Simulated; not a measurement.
Run this with the Python package of the program (0.2.0) and show what comes out.

Script `dfpt_ca3gen.py`:
```python
# -*- coding: utf-8 -*-
"""Zone-centre and zone-boundary phonons of Ca3GeN by linear response."""

from pathlib import Path

import dft as az
import numpy as np

lattice = az.Lattice.of(
    (4.7573, 0.0, 0.0),
    (0.0, 4.7573, 0.0),
    (0.0, 0.0, 4.7573),
)
sites = [
    ("Ca", (0.0, 0.5, 0.5)),
    ("Ca", (0.5, 0.0, 0.5)),
    ("Ca", (0.5, 0.5, 0.0)),
    ("Ge", (0.0, 0.0, 0.0)),
    ("N", (0.5, 0.5, 0.5)),
]
system = az.Crystal(lattice=lattice)
for symbol, position in sites:
    system = system.atom(symbol, position)

model = system.calculation()
model = model.occupations("fermi_dirac", width=50 * az.meV).scf(tolerance=1e-07)
model = model.functional("PBE")
model = model.basis(38 * az.Ry)
model = model.kpoints(8, 8, 8).phonons("dfpt", points=[(0, 0, 0), (0.5, 0, 0.5)])
result = model.run(threads=1, runs_dir="runs")
ph = result.phonons

for q in ph.qpoints:
    print("q =", np.round(q.q_frac, 3), "1/cm:", " ".join(f"{w:.1f}" for w in q.omega_inv_cm))
```

Running `python dfpt_ca3gen.py` prints:
```text
q = [0. 0. 0.] 1/cm: -0.0 -0.0 -0.0 121.0 121.0 121.0 135.8 135.8 135.8 256.4 256.4 256.4 354.4 354.4 354.4
q = [0.5 0.  0.5] 1/cm: 44.3 93.4 102.8 102.8 142.6 142.6 148.2 148.2 187.5 208.6 219.2 304.1 364.2 420.7 420.7
```

The cell isn't relaxed first, so the values belong to this volume. The starting cell is as deposited in a crystallographic database; the results hold for this polymorph, which needn't be the stable one. The structure is taken as given; imaginary modes can come from an unrelaxed or unstable start. Phonons of metals also depend on mesh and smearing. It ran for 20 min on 1 thread of Arm Neoverse N1 (shared host), peak memory 1.7 GiB.

(A comment or docstring line of the script was reworded after the run, the code is as it ran; lines on the test bed's own set-up are left out of the output.)
